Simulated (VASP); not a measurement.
# CaF2 (Fluorite) (Fm-3m) in VASP: single point with LDA

Aim: the single point of CaF2 (Fluorite) with LDA.

Everything below comes from runs of VASP 6.6.1. Logs are shortened: lines on timing, memory, paths and dates and some standing lists are left out, and cuts for length are marked.

## Step 1: The structure

The structure is cubic, space group Fm-3m (No. 225). Conventional cell: a = 5.552 Å, b = 5.552 Å, c = 5.552 Å, α = 90.00°, β = 90.00°, γ = 90.00°. Ca (site symmetry m-3m) is surrounded by 8 F at 2.40 Å. Around F (site symmetry -43m) lie 4 Ca at 2.40 Å.

## Step 2: Single point, LDA

Input file INCAR:

```
SYSTEM = CaF2
ALGO = Normal
EDIFF = 1E-6
ENCUT = 520
ISIF = 2
ISMEAR = 0
LASPH = .True.
LCHARG = .False.
LREAL = .False.
LUSENCCL = .False.
LWAVE = .False.
NBANDS = 19
NELM = 60
PREC = Accurate
SIGMA = 0.01
```

Input file KPOINTS:

```
k-points
0
Gamma
  3 3 3
  0 0 0
```

Input file POSCAR:

```
CaF2
1.0
    0.0000000000      2.7757784505      2.7757784505
    2.7757784505      0.0000000000      2.7757784505
    2.7757784505      2.7757784505      0.0000000000
Ca F
1 2
Direct
    0.0000000000      0.0000000000      0.0000000000
    0.2500000000      0.2500000000      0.2500000000
    0.7500000000      0.7500000000      0.7500000000
```

Potentials or basis: VASP PAW LDA potentials, release 64 (Ca_sv, F).

Run with:

```console
cat potpaw_LDA.64/Ca_sv/POTCAR potpaw_LDA.64/F/POTCAR > POTCAR
mpirun -np 1 vasp_std > vasp.out
```

OUTCAR:

```text
SYSTEM = CaF2
   EDIFF = 1E-6
   ENCUT = 520
   ISIF = 2
   ISMEAR = 0
   LASPH = .True.
   LREAL = .False.
   NELM = 60
   PREC = Accurate

 ion  position               nearest neighbor table
   1  0.000  0.000  0.000-   2 2.40   3 2.40   3 2.40   3 2.40   3 2.40   2 2.40   2 2.40   2 2.40

   2  0.250  0.250  0.250-   1 2.40   1 2.40   1 2.40   1 2.40
   3  0.750  0.750  0.750-   1 2.40   1 2.40   1 2.40   1 2.40

  LATTYP: Found a face centered cubic cell.
 ALAT       =     5.5515569010

  Lattice vectors:

 A1 = (   0.0000000000,   2.7757784505,   2.7757784505)
 A2 = (   2.7757784505,   0.0000000000,   2.7757784505)
 A3 = (   2.7757784505,   2.7757784505,   0.0000000000)

Analysis of symmetry for initial positions (statically):
=====================================================================
 Subroutine PRICEL returns:
 Original cell was already a primitive cell.

 Routine SETGRP: Setting up the symmetry group for a
 face centered cubic supercell.

 Subroutine GETGRP returns: Found 48 space group operations
 (whereof 48 operations were pure point group operations)
 out of a pool of 48 trial point group operations.

The static configuration has the point symmetry O_h .

Analysis of symmetry for dynamics (positions and initial velocities):
=====================================================================
 Subroutine PRICEL returns:
 Original cell was already a primitive cell.

 Routine SETGRP: Setting up the symmetry group for a
 face centered cubic supercell.

 Subroutine GETGRP returns: Found 48 space group operations
 (whereof 48 operations were pure point group operations)
 out of a pool of 48 trial point group operations.

The dynamic configuration has the point symmetry O_h .

 Subroutine INISYM returns: Found 48 space group operations
 (whereof 48 operations are pure point group operations),
 and found     1 'primitive' translations

----------------------------------------------------------------------------------------

                                     Primitive cell

  volume of cell :      42.7744

  direct lattice vectors                    reciprocal lattice vectors
     0.000000000  2.775778450  2.775778450    -0.180129650  0.180129650  0.180129650
     2.775778450  0.000000000  2.775778450     0.180129650 -0.180129650  0.180129650
     2.775778450  2.775778450  0.000000000     0.180129650  0.180129650 -0.180129650

  length of vectors
     3.925543531  3.925543531  3.925543531     0.311993705  0.311993705  0.311993705

  position of ions in fractional coordinates (direct lattice)
     0.000000000  0.000000000  0.000000000
     0.250000000  0.250000000  0.250000000
     0.750000000  0.750000000  0.750000000

  ion indices of the primitive-cell ions
   primitive index   ion index
                 1           1
                 2           2
                 3           3

----------------------------------------------------------------------------------------

 KPOINTS: k-points

Automatic generation of k-mesh.
 Grid dimensions read from file:
 generate k-points for:    3    3    3

 Generating k-lattice:

  Cartesian coordinates                     Fractional coordinates (reciprocal lattice)
    -0.060043217  0.060043217  0.060043217     0.333333333  0.000000000  0.000000000
     0.060043217 -0.060043217  0.060043217     0.000000000  0.333333333  0.000000000
     0.060043217  0.060043217 -0.060043217     0.000000000  0.000000000  0.333333333

  Length of vectors
     0.103997902  0.103997902  0.103997902

  Shift w.r.t. Gamma in fractional coordinates (k-lattice)
     0.000000000  0.000000000  0.000000000

 Subroutine IBZKPT returns following result:
 ===========================================

 Found      4 irreducible k-points:

 Following reciprocal coordinates:
            Coordinates               Weight
  0.000000  0.000000  0.000000      1.000000
  0.333333  0.000000  0.000000      8.000000
  0.333333  0.333333  0.000000      6.000000
 -0.333333  0.333333  0.000000     12.000000
   k-points           NKPTS =      4   k-points in BZ     NKDIM =      4   number of bands    NBANDS=     19
   number of dos      NEDOS =    301   number of ions     NIONS =      3
   total plane-waves  NPLWV =  27000
   dimension x,y,z NGX =    30 NGY =   30 NGZ =   30
   dimension x,y,z NGXF=    60 NGYF=   60 NGZF=   60
   ions per type =               1   2
   NGX,Y,Z   is equivalent  to a cutoff of  12.70, 12.70, 12.70 a.u.
   NGXF,Y,Z  is equivalent  to a cutoff of  25.41, 25.41, 25.41 a.u.
 SYSTEM =  CaF2
   PREC   = accura    normal or accurate (medium, high low for compatibility)
   ISTART =      0    job   : 0-new  1-cont  2-samecut
   ICHARG =      2    charge: 1-file 2-atom 10-const
   ISPIN  =      1    spin polarized calculation?
   LNONCOLLINEAR =      F non collinear calculations
   LSORBIT =      F    spin-orbit coupling
   LASPH  =      T    aspherical Exc in radial PAW
   ENCUT  =  520.0 eV  38.22 Ry    6.18 a.u.   7.30  7.30  7.30*2*pi/ulx,y,z
   NELM   =     60;   NELMIN=  2; NELMDL= -5     # of ELM steps
   EDIFF  = 0.1E-05   stopping-criterion for ELM
   LREAL  =      F    real-space projection
   EDIFFG = 0.1E-04   stopping-criterion for IOM
   NSW    =      0    number of steps for IOM
   IBRION =     -1    ionic relax: 0-MD 1-quasi-New 2-CG
   NFREE  =      0    steps in history (QN), initial steepest desc. (CG)
   ISIF   =      2    stress and relaxation
   ISYM   =      2    0-nonsym 1-usesym 2-fastsym
   POTIM  = 0.5000    time-step for ionic-motion
   TEBEG  =    0.0;   TEEND  =   0.0 temperature during run
   PSTRESS=    0.0 pullay stress
   NELECT =      24.0000    total number of electrons
   NUPDOWN=      -1.0000    fix difference up-down
   EMIN   =  10.00;   EMAX   =-10.00  energy-range for DOS
   EFERMI =   0.00;   METHOD = LEGACY
   ISMEAR =     0;   SIGMA  =   0.01  broadening in eV -4-tet -1-fermi 0-gaus
   EFERMI_NEDOS =   21; number of points for ismear=-14 and -15
   IALGO  =     38    algorithm
   IMIX   =      4    mixing-type and parameters
     AMIX     =   0.40;   BMIX     =  1.00
     AMIX_MAG =   1.60;   BMIX_MAG =  1.00
  volume/ion in A,a.u.               =      14.26        96.22
  Fermi-wavevector in a.u.,A,eV,Ry     =   1.350259  2.551620 24.806137  1.823200
  Thomas-Fermi vector in A             =   2.477778
   LORBIT       =      0    0 simple, 1 ext, 2 COOP (PROOUT), +10 PAW based schemes
   GGA     = CA    functional components
   LHFCALC =     F    Hartree Fock is set to
   AEXX    =    0.0000 exact exchange contribution
   IVDW    =     0    specifies the selected vdW correction
   LEPSILON=     F    determine dielectric tensor
   LRPA    =     F    only Hartree local field effects (RPA)
 non-spin polarized calculation
 Gauss-broadening in eV      SIGMA  =   0.01
  energy-cutoff  :      520.00
  volume of cell :       42.77
 maximum number of plane-waves:      1150
 NGX is ok and might be reduce to    30
   NGX = 15   NGY = 15   NGZ = 15

 number of electron      24.0000004 magnetization

 Free energy of the ion-electron system (eV)
  ---------------------------------------------------
  ext. energy  EPLUGINS =         0.00000000
  ---------------------------------------------------
  free energy    TOTEN  =       -18.86220156 eV

  energy without entropy =      -18.86220156  energy(sigma->0) =      -18.86220156

 E-fermi :  -1.6778     XC(G=0): -10.1293

 val. band max:       -1.7634243271   @ k =  -0.3333   0.3333   0.0000
 cond. band min:       5.0120165048   @ k =   0.0000   0.0000   0.0000
 fundamental gap:      6.7754408319
 Fermi energy:        -1.6778402707

 k-point     1 :       0.0000    0.0000    0.0000
  band No.  band energies     occupation
      1     -37.2793      2.00000
      2     -21.0244      2.00000
      3     -20.2798      2.00000
      4     -18.5195      2.00000
      5     -18.5195      2.00000
      6     -18.5195      2.00000
      7      -3.6339      2.00000
      8      -3.6339      2.00000
      9      -3.6339      2.00000
     10      -1.8650      2.00000
     11      -1.8650      2.00000
     12      -1.8650      2.00000
     13       5.0120      0.00000
     14       7.2321      0.00000
     15       7.2321      0.00000
     16       9.2018      0.00000
     17       9.2018      0.00000
     18       9.2018      0.00000
     19      14.4733      0.00000

 k-point     2 :       0.3333    0.0000    0.0000
  band No.  band energies     occupation
      1     -37.2581      2.00000
      2     -21.1682      2.00000
      3     -20.5521      2.00000
      4     -18.5472      2.00000
      5     -18.5472      2.00000
      6     -18.1394      2.00000
      7      -3.2468      2.00000
      8      -3.2468      2.00000
      9      -3.0483      2.00000
     10      -2.6480      2.00000
     11      -2.2529      2.00000
     12      -2.2529      2.00000
     13       6.9491      0.00000
     14       7.3804      0.00000
     15       7.3804      0.00000
     16       8.7101      0.00000
     17       9.0177      0.00000
     18       9.0177      0.00000
     19      11.7681      0.00000

 k-point     3 :       0.3333    0.3333    0.0000
  band No.  band energies     occupation
      1     -37.2511      2.00000
      2     -21.2960      2.00000
      3     -20.4971      2.00000
      4     -18.5885      2.00000
      5     -18.5885      2.00000
      6     -18.0084      2.00000
      7      -3.7465      2.00000
      8      -3.3610      2.00000
      9      -3.3610      2.00000
     10      -2.1897      2.00000
     11      -1.8962      2.00000
     12      -1.8962      2.00000
     13       6.4055      0.00000
     14       7.8852      0.00000
     15       8.0433      0.00000
     16       8.3667      0.00000
     17       8.9536      0.00000
     18       8.9536      0.00000
     19      13.9717      0.00000

 k-point     4 :      -0.3333    0.3333    0.0000
  band No.  band energies     occupation
      1     -37.2440      2.00000
      2     -21.0611      2.00000
      3     -20.9556      2.00000
      4     -18.5818      2.00000
      5     -18.2870      2.00000
      6     -18.1155      2.00000
      7      -3.8392      2.00000
      8      -3.3077      2.00000
      9      -2.9719      2.00000
     10      -2.4116      2.00000
     11      -2.1407      2.00000
     12      -1.7634      2.00000
     13       6.5074      0.00000
     14       7.7037      0.00000
     15       7.8218      0.00000
     16       8.2277      0.00000
     17       8.9031      0.00000
     18      11.0721      0.00000
     19      12.5681      0.00000

------------------------ aborting loop because EDIFF is reached ----------------------------------------

  FORCE on cell =-STRESS in cart. coord.  units (eV):
  Direction    XX          YY          ZZ          XY          YZ          ZX
  --------------------------------------------------------------------------------------
  -------------------------------------------------------------------------------------
  Total       -2.4538014     -2.4538014     -2.4538014     -0.0000000     -0.0000000     -0.0000000
  in kB      -91.9106004    -91.9106004    -91.9106004     -0.0000000     -0.0000000     -0.0000000
  external PRESSURE =     -91.9106004 kB  Pullay stress =       0.0000000 kB

 VOLUME and BASIS-vectors are now :
 -----------------------------------------------------------------------------
  energy-cutoff  :      520.00
  volume of cell :       42.77
      direct lattice vectors                 reciprocal lattice vectors
     0.000000000  2.775778450  2.775778450    -0.180129650  0.180129650  0.180129650
     2.775778450  0.000000000  2.775778450     0.180129650 -0.180129650  0.180129650
     2.775778450  2.775778450  0.000000000     0.180129650  0.180129650 -0.180129650

 POSITION                                       TOTAL-FORCE (eV/Angst)
 -----------------------------------------------------------------------------------
      0.00000      0.00000      0.00000         0.000000      0.000000      0.000000
      1.38789      1.38789      1.38789         0.000000      0.000000      0.000000
      4.16367      4.16367      4.16367        -0.000000     -0.000000     -0.000000
 -----------------------------------------------------------------------------------
    total drift:                                0.000000     -0.000000      0.000000

  FREE ENERGIE OF THE ION-ELECTRON SYSTEM (eV)
  ---------------------------------------------------
  free  energy   TOTEN  =       -18.8622015614 eV

  energy  without entropy=      -18.8622015614  energy(sigma->0) =      -18.86220156
```

Wall time 3.6 s (1 × NVIDIA H100 80GB with 1 thread of Intel Xeon Platinum 8481C at 2.70GHz (Sapphire Rapids), shared host); peak memory 1.2 GiB.

Results:

| Item | Value |
| --- | --- |
| Free energy | -18.8622 eV |
| Pressure | -9.2 GPa |
| Band gap on the k mesh | 6.78 eV, indirect (least direct gap 6.88 eV) |

Levels at points of the mesh, in eV from the valence-band top:
| k point | band 9 | band 10 | band 11 | band 12 | band 13 | band 14 | band 15 | band 16 |
| --- | --- | --- | --- | --- | --- | --- | --- | --- |
| (0.00, 0.00, 0.00) | -1.87 | -0.10 | -0.10 | -0.10 | 6.78 | 9.00 | 9.00 | 10.97 |

Caveat: the k mesh is coarse (spacing up to 0.65 Å⁻¹), so the values aren't converged; an odd mesh through Γ misses points on the zone boundary, where band edges often lie. A hybrid or GW would open this gap; LDA tends to underestimate it.
